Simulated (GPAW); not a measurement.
Runs of GPAW 26.7.0 on PrBi. Symmetry: Fm-3m, No. 225, cubic system. The conventional cell has a = 6.448 Å, b = 6.448 Å, c = 6.448 Å, α = 90.00°, β = 90.00°, γ = 90.00°. Bi (site symmetry m-3m) has 6 Pr at 3.22 Å as nearest neighbours. Around Pr (site symmetry m-3m) lie 6 Bi at 3.22 Å. 

| task | level | potentials or basis | U | k mesh | maxiter | band path | band points | other keys | mesh quality | pressure (GPa) | moment (μB) | V0 of scaled cells (Å³/atom) | B0 (GPa) |
| --- | --- | --- | --- | --- | --- | --- | --- | --- | --- | --- | --- | --- | --- |
| equation of state | PBE | GPAW PAW data sets (gpaw-data 1.2.1), pw | - | 5 × 5 × 5 | 150 | - | - | - | not flagged | - | - | 34.97 | 42 |
| equation of state | PBE+D3 | GPAW PAW data sets (gpaw-data 1.2.1), pw | - | 5 × 5 × 5 | 150 | - | - | - | not flagged | - | - | 33.97 | 44 |
| band structure | LDA+U | the program's PAW data sets (release 1.2.1) made for this functional, pw | Pr f U = 8 eV | 5 × 5 × 5 | 150 | GXWKGLUWLK,UX | 80 | - | not flagged | 2.2 | 2.55 | - | - |
| single point | PBE | GPAW PAW data sets (gpaw-data 1.2.1), pw | - | 4 × 4 × 4 | 60 | - | - | several, not listed | coarse | (a) | (b) | - | - |
| equation of state | LDA | the program's PAW data sets (release 1.2.1) made for this functional, pw | - | 5 × 5 × 5 | 150 | - | - | - | not flagged | - | - | 31.94 | (c) |

Alike in all rows: spin collinear, ferromagnetic start; cell as given; cutoff (eV) 800; smearing fermi-dirac 0.05 eV.

Question: Fill in the values left out.

Answer: (a) 1.9; (b) 2.03; (c) 51.

Caveats: some runs use coarse meshes; one-centre terms of the f shell are cut off; the magnetic or orbital state may not be the lowest; without U or exact exchange the f levels are misplaced, which can close gaps and shift moments and volumes (some runs).

Wall times with 2 atoms in the input: PBE single point, 47 s; LDA+U band structure, 3.6 min; LDA equation of state, 5.3 min; PBE+D3 equation of state, 6.4 min; PBE equation of state, 6.5 min. They ran on one thread of Intel Xeon Platinum 8488C (Sapphire Rapids). This isn't a like-for-like benchmark. The hosts were shared, so the times are rough.
